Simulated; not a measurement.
WS$_{2}$ (P-6m2), random displacements

Computed with DFT PBEsol, scalar-relativistic, plane waves, PAW. The runs took a 420 eV cutoff, a Γ-centred 12×12×2 mesh and Gaussian smearing (0.05 eV). Spin–orbit coupling is left out, which matters for the heavy elements here. No spin polarisation. Energies are free energies at this smearing, counted from the undisturbed cell; pressure is positive in compression.

The starting cell (relaxed at this level; this form isn't the usual structure):

```
CELL_PARAMETERS angstrom
3.14578 0.00000 0.00000
-1.57289 2.72432 0.00000
0.00000 0.00000 16.95342
ATOMIC_POSITIONS crystal
W 0.33333 0.66667 0.00000
S 0.66667 0.33333 0.90758
S 0.66667 0.33333 0.09242
```

The cell holds layers and no dispersion correction was added, so their binding is poorly described.

After a displacement of all atoms with no net shift and a strain of the cell, the run gives ΔE = 225.9 meV/atom; stress (xx, yy, zz, yz, xz, xy; compression positive) (-2.39, -1.69, -4.57, -2.11, -1.07, -1.66) GPa; gap on the mesh 1.41 eV.

| atom | Fx (eV/Å) | Fy | Fz |
| --- | --- | --- | --- |
| W1 | -1.357 | 1.657 | 2.824 |
| S2 | 1.044 | -0.273 | -0.183 |
| S3 | 0.313 | -1.385 | -2.640 |

(1) Which displacements (Å, in the unstrained cell) and strain were applied?

## Answers

(1)
| atom | ux | uy | uz |
| --- | --- | --- | --- |
| W1 | 0.05 | -0.09 | -0.08 |
| S2 | -0.08 | -0.07 | 0.02 |
| S3 | 0.04 | 0.16 | 0.06 |
Strain (Voigt, engineering shear): (0.0147, 0.0025, 0.0467, 0.0081, -0.0239, 0.0352).

Cost: 1 run of about 0.59 core-minutes, on Arm Neoverse V1 (shared hosts).